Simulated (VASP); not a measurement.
# LiTaO₃: band structure

LiTaO₃, R3c (no. 161), 10 atoms in the cell. SCAN; PAW potentials Ta_pv, O, Li_sv (PBE set).

What the run is for: bands; k points a path segment: 32; Route: KPOINTS_OPT.

## Input

INCAR:
```
METAGGA = SCAN
ISMEAR = 0
SIGMA = 0.03
LWAVE = False
LCHARG = False
NBANDS = 62
PREC = Accurate
LASPH = True
LREAL = False
ALGO = Normal
EDIFF = 1E-7
NELM = 120
GGA_COMPAT = False
ENCUT = 800
EFERMI = MIDGAP
LMAXMIX = 4
LMIXTAU = True
KPAR = 8
```

KPOINTS:
```
Automatic mesh
0
Gamma
  7 7 7
  0 0 0
```

KPOINTS_OPT:
```
path GLB1,BZGX,QFP1Z,LP
32
line-mode
reciprocal
 0.0000000000  0.0000000000  0.0000000000  G
 0.5000000000  0.0000000000  0.0000000000  L

 0.5000000000  0.0000000000  0.0000000000  L
 0.5000000000  0.2365818210 -0.2365818210  B1

 0.7634181790  0.5000000000  0.2365818210  B
 0.5000000000  0.5000000000  0.5000000000  Z

 0.5000000000  0.5000000000  0.5000000000  Z
 0.0000000000  0.0000000000  0.0000000000  G

 0.0000000000  0.0000000000  0.0000000000  G
 0.3682909105  0.0000000000 -0.3682909105  X

 0.6317090895  0.3682909105  0.0000000000  Q
 0.5000000000  0.5000000000  0.0000000000  F

 0.5000000000  0.5000000000  0.0000000000  F
 0.6317090895  0.6317090895  0.2365818210  P1

 0.6317090895  0.6317090895  0.2365818210  P1
 0.5000000000  0.5000000000  0.5000000000  Z

 0.5000000000  0.0000000000  0.0000000000  L
 0.7634181790  0.3682909105  0.3682909105  P
```

POSCAR:
```
LiTaO3
1.0
    2.5770000000      1.4878316437      4.5943333333
   -2.5770000000      1.4878316437      4.5943333333
    0.0000000000     -2.9756632874      4.5943333333
Ta O Li
2 6 2
Direct
    0.4991000000      0.4991000000      0.4991000000
    0.9991000000      0.9991000000      0.9991000000
    0.1363000000      0.7735700000      0.3807300000
    0.7735700000      0.3807300000      0.1363000000
    0.3807300000      0.1363000000      0.7735700000
    0.8807300000      0.2735700000      0.6363000000
    0.6363000000      0.8807300000      0.2735700000
    0.2735700000      0.6363000000      0.8807300000
    0.2192000000      0.2192000000      0.2192000000
    0.7192000000      0.7192000000      0.7192000000
```

Commands:
```
cat potpaw_PBE.64/Ta_pv/POTCAR potpaw_PBE.64/O/POTCAR potpaw_PBE.64/Li_sv/POTCAR > POTCAR
mpirun -np 8 vasp_std > vasp.out
```

## Result

- Gap on the path (eV): 4.278
- Direct gap on the path (eV): 4.299
- Smallest gap over path and mesh (eV): 4.278
- Fermi level (eV): 3.444

Limits: SCAN gaps are mostly well below measured ones; spin-orbit coupling is off, though it shifts bands of the heavy elements by a tenth of an eV or more.

VASP 6.6.1 took 1360 s on 8 cores (Intel Xeon Platinum 8488C (Sapphire Rapids)), a shared host.
